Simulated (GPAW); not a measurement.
# TaS2 (R3m) in GPAW: notebook

The runs below take TaS2 through single point, with PBE, LDA.

Everything below comes from runs of GPAW 26.7.0. Logs are shortened: lines on timing, memory, paths and dates and some standing lists are left out, and cuts for length are marked. The log counts tension as positive stress, the text compression.

### 1 Starting point

Symmetry: R3m, No. 160, trigonal system. Conventional cell: a = 3.338 Å, b = 3.338 Å, c = 18.985 Å, α = 90.00°, β = 90.00°, γ = 120.00°. Ta (site symmetry 3m) is surrounded by 6 S at 2.47 Å. S (site symmetry 3m) has 3 Ta at 2.47 Å as nearest neighbours. S (site symmetry 3m) has 3 Ta at 2.47 Å as nearest neighbours.

Measurements of this composition are mostly on another form, of space group No. 194.

### 2 Single point, PBE

Input file run.py:

```python
from ase import Atoms
from ase.dft.bandgap import bandgap
from ase.io import write
from ase.units import GPa
from gpaw import GPAW, PW

atoms = Atoms(['Ta', 'S', 'S'],
              cell=[[1.6688130158, 0.9634896439, 6.328413583],
                    [-1.6688130158, 0.9634896439, 6.328413583],
                    [0.0, -1.9269792878, 6.328413583]],
              scaled_positions=[[0.16674899, 0.16674899, 0.16674899],
                                [0.41844593, 0.41844593, 0.41844593],
                                [0.58180508, 0.58180508, 0.58180508]],
              pbc=True)

calc = GPAW(mode=PW(400),
            xc='PBE',
            kpts={'size': (8, 8, 8), 'gamma': True},
            occupations={'name': 'fermi-dirac', 'width': 0.05},
            nbands=25,
            maxiter=120,
            txt='gpaw.txt')
atoms.calc = calc
energy = atoms.get_potential_energy()
forces = atoms.get_forces()
stress = atoms.get_stress()
calc.write('gs.gpw')
write('result.traj', atoms)
print(f'Energy: {energy:.6f} eV')
print('Forces (eV/A):')
print(forces.round(4))
print('Stress (GPa):', (stress / GPa).round(3))
print('Fermi level:', round(calc.get_fermi_level(), 4), 'eV')
print(f'Gap: {bandgap(calc)[0]:.4f} eV, direct: {bandgap(calc, direct=True)[0]:.4f} eV')
```

Potentials or basis: GPAW PAW data sets (gpaw-data 1.2.1), pw.

Command:

```console
> OMP_NUM_THREADS=1 python run.py
```

gpaw.txt:

```text
__  _  _
 | _ |_)|_||  |
 |__||  | ||/\| - 26.7.0

Input parameters:
  mode=PW(ecut=400.0),
  kpts=MonkhorstPack(size=(8, 8, 8), gamma=True),
  maxiter=120,
  nbands=25,
  occupations=Occupations(name='fermi-dirac', width=0.05),
  xc=XC(name='PBE')

Diagonalizing LCAO Hamiltonian
Converting LCAO to pw mode

       S

       S

       Ta

Atoms  # Å, Bohr magnetons
|   | symbol |         x |         y |         z |    initial magnetic moments |
|---|--------|-----------|-----------|-----------|-----------------------------|
| 0 |     Ta |  0.000000 |  0.000000 |  3.165770 | ( 0.0000,  0.0000,  0.0000) |
| 1 |      S | -0.000000 | -0.000000 |  7.944297 | ( 0.0000,  0.0000,  0.0000) |
| 2 |      S |  0.000000 | -0.000000 | 11.045710 | ( 0.0000,  0.0000,  0.0000) |

Unit cell  # Å
| periodic |         x |         y |        z |  lengths |    angles |
|----------|-----------|-----------|----------|----------|-----------|
|      yes |  1.668813 |  0.963490 | 6.328414 | 6.615290 | 29.223289 |
|      yes | -1.668813 |  0.963490 | 6.328414 | 6.615290 | 29.223289 |
|      yes |  0.000000 | -1.926979 | 6.328414 | 6.615290 | 29.223289 |

Number of symmetries: 6
Symmetry operations  # r_c * U_cc + t_c -> r_c
|   | kind |            matrix            |
|---|------|------------------------------|
| 0 |  E   |  1, 0, 0,  0, 1, 0,  0, 0, 1 |
| 1 |  σ   |  1, 0, 0,  0, 0, 1,  0, 1, 0 |
| 2 |  σ   |  0, 1, 0,  1, 0, 0,  0, 0, 1 |
| 3 |  C3  |  0, 1, 0,  0, 0, 1,  1, 0, 0 |
| 4 |  C3  |  0, 0, 1,  1, 0, 0,  0, 1, 0 |
| 5 |  σ   |  0, 0, 1,  0, 1, 0,  1, 0, 0 |

BZ-sampling:
  Number of BZ points: 512
  Number of IBZ points: 65

  Monkhorst-Pack size: [8, 8, 8]
  Monkhorst-Pack shift: [0.0625, 0.0625, 0.0625]

K-points  # in reciprocal-cell coordinates
|     |                                coordinates |     weight |
|-----|--------------------------------------------|------------|
|   0 | (  0.00000000,   0.00000000,   0.00000000) | 0.00195312 |
|   1 | (  0.12500000,   0.00000000,  -0.12500000) | 0.01171875 |
|   2 | (  0.12500000,   0.00000000,   0.00000000) | 0.01171875 |
|   3 | (  0.12500000,   0.12500000,  -0.12500000) | 0.01171875 |
|   4 | (  0.12500000,   0.12500000,   0.00000000) | 0.01171875 |
|   5 | (  0.12500000,   0.12500000,   0.12500000) | 0.00390625 |
|   6 | (  0.25000000,  -0.12500000,  -0.12500000) | 0.01171875 |
|   7 | (  0.25000000,   0.00000000,  -0.25000000) | 0.01171875 |
|   8 | (  0.25000000,   0.00000000,  -0.12500000) | 0.02343750 |
|   9 | (  0.25000000,   0.00000000,   0.00000000) | 0.01171875 |
| ... |                                            |            |
|  64 | (  0.50000000,   0.50000000,   0.50000000) | 0.00195312 |

Plane wave coefficients: 1137
Cutoff: 400.0 eV

Spin-components: 1 (collinear spins)
Bands:           25
Projectors:      16
Spin-degeneracy: 2
Datatype:        complex128

Parallelization:
  kpt:    1
  domain: 1
  band:   1

Density:
  Valence electrons: 25.0
  Components: 1
  Grid points: [32 32 32]
  Charge: 0.0  # |e|

Potential:
  Grid points: [32 32 32]

species:
  Ta:
    name:    Tantalum
    Z:       73.0
    valence: 13
    core:    60
    charge:  0.0  # [|e|]
    compensation charges:
      type: gauss
      rc: 0.42  # [Å]
      lmax: 2
    cutoffs:
      filter: 2.36  # [Å]
      core: 3.45  # [Å]
    projectors
    | kind |    occ | energy [eV] | rcut [Å] |
    |------|--------|-------------|----------|
    |   5s |  2.000 |     -72.790 |    1.365 |
    |   6s |  2.000 |      -5.429 |    1.365 |
    |   5p |  6.000 |     -39.427 |    1.349 |
    |   6p |  0.000 |      -1.396 |    1.349 |
    |   5d |  3.000 |      -3.603 |    1.307 |
    |    d |        |      23.609 |    1.307 |

    Using partial waves for Ta as LCAO basis

  S:
    name:    Sulfur
    Z:       16.0
    valence: 6
    core:    10
    charge:  0.0  # [|e|]
    compensation charges:
      type: gauss
      rc: 0.24  # [Å]
      lmax: 2
    cutoffs:
      filter: 1.77  # [Å]
      core: 1.66  # [Å]
    projectors
    | kind |    occ | energy [eV] | rcut [Å] |
    |------|--------|-------------|----------|
    |   3s |  2.000 |     -17.254 |    0.974 |
    |   3p |  4.000 |      -7.008 |    0.979 |
    |    s |        |       9.957 |    0.974 |
    |    p |        |      20.203 |    0.979 |
    |    d |        |       0.000 |    0.900 |

    Using partial waves for S as LCAO basis

Reference energy: -445887.681196  # eV

eigensolver:
  PPCG
  Converge bands: occupied
  niter=2

density mixing:
  MSR1-Mixer
  Pratt-step length: 0.05
  Maximum mixing coefficient: 0.75
  Old densities: 10
  SVD Regularization: 0.005
  Good broyden scale: 1.0
  Trust region scale: 1.0
  Backstep threshold: 4.0
  History deletion threshold: 6.0
  Fourier metric: weight=20.0, sigma=0.015

occupation numbers:
  Fermi-Dirac:
    width: 0.0500  # eV

poisson solver:
  ecut: 3200.0  # eV

xc functional:
  name: PBE with 2 nearest neighbor stencil

convergence criteria:
- Maximum [total energy] change in last 3 cyles: 0.0005 eV / valence electron
- Maximum integral of absolute [dens]ity change: 0.0001 electrons / valence electron
- Maximum integral of absolute [eigenst]ate change: 4e-08 eV^2 / valence electron
maximum number of iterations: 120

SCF iterations
|iter     | |      energy | eigst |  dens |
|---------|-|-------------|-------|-------|
|iter:   1| |  -21.730064 | +0.13 |       |
|iter:   2| |  -21.613505 | -1.81 | -1.11 |
|iter:   3| |  -21.206810 | -1.59 | -1.16 |
|iter:   4| |  -21.193426 | -2.69 | -1.59 |
|iter:   5| |  -21.189850 | -3.51 | -1.85 |
|iter:   6| |  -21.188724c| -3.80 | -2.11 |
|iter:   7| |  -21.188745c| -5.51 | -3.15 |
|iter:   8| |  -21.188747c| -6.18 | -3.58 |
|iter:   9| |  -21.188743c| -6.77 | -3.72 |
|iter:  10| |  -21.188743c| -8.18c| -4.52c|

Converged in 10 steps
Energy contributions relative to reference atoms: (reference = -445887.681196)

Energy contributions:
  Kinetic:          19.394266
  Coulomb:         -21.428377
  Zero:             -0.148364
  External:          0.000000
  Xc:              -18.994227
  Entropy:          -0.024083
  Spinorbit:         0.000000
  ----------------------------
  Free energy:     -21.200784
  Extrapolated:    -21.188743

dipole moment: (-0.000000, -0.000000, -35.891087)  # |e|*Ang

Fermi level: 6.404
Eigenvalues  # (at kpt = [0.000, 0.000, 0.000])
| band index |      eig [eV] | occ [0-2] |
|------------|---------------|-----------|
|          0 |       -61.462 |     2.000 |
|        ... |               |           |
|          4 |        -7.731 |     2.000 |
|          5 |        -5.930 |     2.000 |
|          6 |         0.422 |     2.000 |
|          7 |         3.910 |     2.000 |
|          8 |         3.910 |     2.000 |
|          9 |         5.025 |     2.000 |
[... 8 lines left out ...]
|         18 |        14.342 |     0.000 |
|         19 |        15.185 |     0.000 |
|        ... |               |           |
|         24 |        19.454 |     0.000 |

No gap
No difference between direct/indirect transitions

Forces  # eV/Ang
|       x |       y |        z |
|---------|---------|----------|
| 0.00000 | 0.00000 | -0.00594 |  # Ta   0
| 0.00000 | 0.00000 | -0.21916 |  # S    1
| 0.00000 | 0.00000 |  0.22496 |  # S    2

Stress tensor  # eV/Ang^3
|         x |         y |         z |
|-----------|-----------|-----------|
| -0.005944 | -0.000000 | -0.000000 |
| -0.000000 | -0.005944 | -0.000000 |
| -0.000000 | -0.000000 | -0.015854 |

# Writing to gs.gpw (mode='')
```

Wall time 79 s (1 thread of Arm Neoverse V1, shared host); peak memory 0.21 GiB.

These settings aren't checked as converged: the numbers below hold their error.

What came out:

```
Free energy            : -21.2008 eV
Pressure               : 1.5 GPa
Largest force          : 0.225 eV/Å
Band gap on the k mesh : none (metal or under the smearing width)
```

Caveat: the cutoff is short for stress and forces, so pressures can be off by a GPa or more; the program warned that so skewed a cell can give wrong results.

### 3 Single point, LDA

Input file run.py:

```python
from ase.dft.bandgap import bandgap
from ase.io import read, write
from ase.units import GPa
from gpaw import GPAW, PW

atoms = read('TaS2.xyz')

calc = GPAW(mode=PW(400),
            xc='LDA',
            kpts={'size': (8, 8, 8), 'gamma': True},
            occupations={'name': 'fermi-dirac', 'width': 0.05},
            nbands=25,
            maxiter=120,
            txt='gpaw.txt')
atoms.calc = calc
energy = atoms.get_potential_energy()
forces = atoms.get_forces()
stress = atoms.get_stress()
calc.write('gs.gpw')
write('result.traj', atoms)
print(f'Energy: {energy:.6f} eV')
print('Forces (eV/A):')
print(forces.round(4))
print('Stress (GPa):', (stress / GPa).round(3))
print('Fermi level:', round(calc.get_fermi_level(), 4), 'eV')
print(f'Gap: {bandgap(calc)[0]:.4f} eV, direct: {bandgap(calc, direct=True)[0]:.4f} eV')
```

Input file TaS2.xyz:

```xyz
3
Lattice="1.6688130158 0.9634896439 6.3284135830 -1.6688130158 0.9634896439 6.3284135830 0.0000000000 -1.9269792878 6.3284135830" Properties=species:S:1:pos:R:3 pbc="T T T"
Ta     0.0000000000      0.0000000000      3.1657697198
S      0.0000000000      0.0000000000      7.9442967215
S      0.0000000000      0.0000000000     11.0457095128
```

Potentials or basis: the program's PAW data sets (release 1.2.1) made for this functional, pw.

Command:

```console
> OMP_NUM_THREADS=1 python run.py
```

Wall time 57 s (1 thread of Arm Neoverse V2, shared host); peak memory 0.21 GiB.

These settings aren't checked as converged: the numbers below hold their error.

What came out:

```
Free energy            : -23.5815 eV
Pressure               : -5.7 GPa
Largest force          : 0.315 eV/Å
Band gap on the k mesh : none (metal or under the smearing width)
```

Caveat: the cutoff is short for stress and forces, so pressures can be off by a GPa or more; the program warned that so skewed a cell can give wrong results.
